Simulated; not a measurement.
Debugging cell relaxations under several functionals of HgTe, space group P3_221 (the DFT code, driven from Python).

`lattice_hgte.py`:
```python
'''Relaxed cell of HgTe under several functionals.'''

import dft as az
import numpy as np

KMESH = (6, 6, 2)
OCCUPATIONS = 'fixed'
MIXING_BETA = 1.9
MAX_ITERATIONS = 100
FORCE_TOL = 0.02

def edges_and_angles(cell):
    cell = np.asarray(cell)
    a, b, c = np.linalg.norm(cell, axis=1)
    cosines = cell[1] @ cell[2] / (b * c), cell[0] @ cell[2] / (a * c), cell[0] @ cell[1] / (a * b)
    return (a, b, c, *np.degrees(np.arccos(cosines)))

lattice = az.Lattice.of(
    [4.662926, 0.0, 0.0],
    [-2.331463, 4.038212, 0.0],
    [0.0, 0.0, 10.408003],
)
sites = [
    ('Hg', [0.688319, 0.688319, 0.0]),
    ('Hg', [0.311681, 0.0, 2 / 3]),
    ('Hg', [0.0, 0.311681, 1 / 3]),
    ('Te', [0.513717, 0.513717, 0.5]),
    ('Te', [0.486283, 0.0, 1 / 6]),
    ('Te', [0.0, 0.486283, 5 / 6]),
]
cell = az.Crystal(lattice=lattice)
for symbol, position in sites:
    cell = cell.atom(symbol, position)

setup = (
    cell.calculation()
    .basis(41 * az.Ry)
    .kpoints(*KMESH)
    .occupations(OCCUPATIONS)
    .mixing('anderson', beta=MIXING_BETA, ndim=2)
    .scf(max_iterations=MAX_ITERATIONS)
    .relax(cell=True, force_tolerance=FORCE_TOL, max_steps=30)
)

levels = [('blyp', 'd3bj'), ('lda', 'none'), ('pbesol', 'd3bj')]
print('level            a       b       c    alpha   beta  gamma  V/atom  steps')
for name, dispersion in levels:
    seen = []
    run = setup.functional(name, dispersion=dispersion).session().plan()
    result = run.execute(on_event=lambda e: seen.append(e) if e['event'] == 'relax_step' else None)
    cell = result.lattice.cell_ang
    label = name if dispersion == 'none' else f'{name}+{dispersion}'
    print('{:13s} {:7.4f} {:7.4f} {:7.4f} {:6.2f} {:6.2f} {:6.2f}'.format(label, *edges_and_angles(cell)), f'{abs(np.linalg.det(cell)) / len(result.lattice.sites):7.3f} {len(seen):5d}')
```

```console
$ python lattice_hgte.py
level            a       b       c    alpha   beta  gamma  V/atom  steps
Traceback (most recent call last):
  File "lattice_hgte.py", line 49, in <module>
    run = setup.functional(name, dispersion=dispersion).session().plan()
          ~~~~~~~~~~~~~~~~~~~~~~~~~~~~~~~~~~~~~~~~~~~~~~~~~~~~~^^
  ...
dft.RefusalError: invalid value for `scf.mixing.beta`: must be finite and in (0, 1]; got 1.9
$ echo $?
1
```
(Library frames cut from the traceback.)

What is wrong, and how is it mended?

The fault: the mixing step is too large. Mended:

```diff
--- before
+++ after
@@ -7,3 +7,2 @@
 OCCUPATIONS = 'fixed'
-MIXING_BETA = 1.9
 MAX_ITERATIONS = 100
@@ -39,3 +38,2 @@
     .occupations(OCCUPATIONS)
-    .mixing('anderson', beta=MIXING_BETA, ndim=2)
     .scf(max_iterations=MAX_ITERATIONS)
```

With that change:

```console
$ python lattice_hgte.py
level            a       b       c    alpha   beta  gamma  V/atom  steps
blyp+d3bj      4.5035  4.5035 10.4032  90.00  90.00 120.00  30.455     6
lda            4.4322  4.4322 10.0812  90.00  90.00 120.00  28.584     7
pbesol+d3bj    4.3878  4.3878 10.0344  90.00  90.00 120.00  27.884     6
```

Caveats:
- Spin-orbit coupling, which matters for elements this heavy, is left out.
- This cell is a computed structure, which may not be the phase found in nature.
- Finished in 3.9 min on 1 thread of Intel(R) Xeon(R) Processor @ 2.30GHz, on a shared host, peak memory 0.76 GiB.
